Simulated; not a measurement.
## Property card for Al2Ru

Computed with DFT PBE, scalar-relativistic, plane waves, PAW.

Cutoff 420 eV; k points 10×10×10 on the computed 6-atom cell (Γ-centred); Gaussian smearing, width 0.01 eV; no spin polarisation.

The structure is relaxed at this level of theory with its symmetry kept. Whether it is the stable form of this composition wasn't checked.

Space group Fddd:1 (No. 70). a = 4.738 Å, b = 8.053 Å, c = 8.835 Å, α = 90.00°, β = 90.00°, γ = 90.00°
```tsv
atom	site	symmetry	x	y	z
Al	16f	.2.	0.7500	0.5790	0.2500
Ru	8b	222	0.7500	0.2500	0.2500
```

Q: Formation energy from the elements' standard states (uncorrected)?

A: -0.692 eV/atom.

Q: Kohn–Sham band gap?

A: 0.08 eV.

Q: Löwdin character of the top 1 eV of the valence band?

A: Al 3p 49 %, Ru 4d 42 %.

Q: Löwdin character of the lowest 1 eV of the conduction band?

A: Ru 4d 58 %, Al 3p 33 %.

Q: Bader charges (e)?

A: Al (4 in the cell) 1.52, Ru (2 in the cell) -3.05.

Time and hardware: 3 timed runs behind this took 1.9 s to 5.8 min of wall time each, on 1 to 4 threads of AMD EPYC 7571 (where recorded). Of these: PBE single point, 5.8 min on one thread. Some hosts were shared, so the times are rough. The program was a development build.
